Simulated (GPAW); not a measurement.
Crystal: HfSeS.

```
CELL_PARAMETERS angstrom
3.70204 0.00000 0.00000
-1.85102 3.20606 0.00000
0.00000 0.00000 6.28316
ATOMIC_POSITIONS crystal
Hf 0.00000 0.00000 0.98812
Se 0.33333 0.66667 0.24248
S 0.66667 0.33333 0.76939
```

The cell comes from a database or a generator and needn't be the stable form of this composition.

```yaml
Program: GPAW 26.7.0
Task: single point
Functional: PBE
Potentials_or_basis: GPAW PAW data sets (gpaw-data 1.2.1)
Cutoff: 600 eV
Basis: pw
k_mesh: 8 × 8 × 5
Occupations: fermi-dirac, width 0.05 eV
Spin: no spin polarisation
```

On this cell: pressure 1.9 GPa; largest force 0.322 eV/Å; band gap on the k mesh 0.81 eV, indirect (least direct gap 1.62 eV).

The same run follows on a disturbed copy (atoms moved at random, drawn with an rms of 0.05 Å):

```
CELL_PARAMETERS angstrom
3.70204 0.00000 0.00000
-1.85102 3.20606 0.00000
0.00000 0.00000 6.28316
ATOMIC_POSITIONS crystal
Hf 0.00056 0.00069 0.98486
Se 0.34013 0.67782 0.24726
S 0.68580 0.34842 0.76137
```

What does the disturbed cell give?

The energy moves by +0.9 meV/atom; pressure 0.0 GPa; largest force 0.248 eV/Å; band gap on the k mesh 0.66 eV, indirect (least direct gap 1.58 eV).

Forces on the atoms (eV/Å):
```
Hf   0.079  0.135  0.136
Se   0.090  0.005 -0.231
S   -0.169 -0.139  0.095
```

Stress tensor (GPa, compression positive):
```
-0.17 -0.29  0.81
-0.29  0.24  0.44
 0.81  0.44 -0.22
```

Caveats: spin-orbit coupling is left out, which moves the levels of the heavy elements; an odd mesh through Γ misses points on the zone boundary, where band edges often lie; this functional lacks dispersion, which binds the layers, so the pressure and a relaxed spacing across them are unreliable (some runs).

Of two timed runs behind this (PBE single point; inputs of 3 atoms), the shorter took 51 s of wall time and the longer 2.9 min, on one thread of Intel Xeon Platinum 8259CL (Skylake/Cascade Lake). The hosts were shared, so the times are rough.
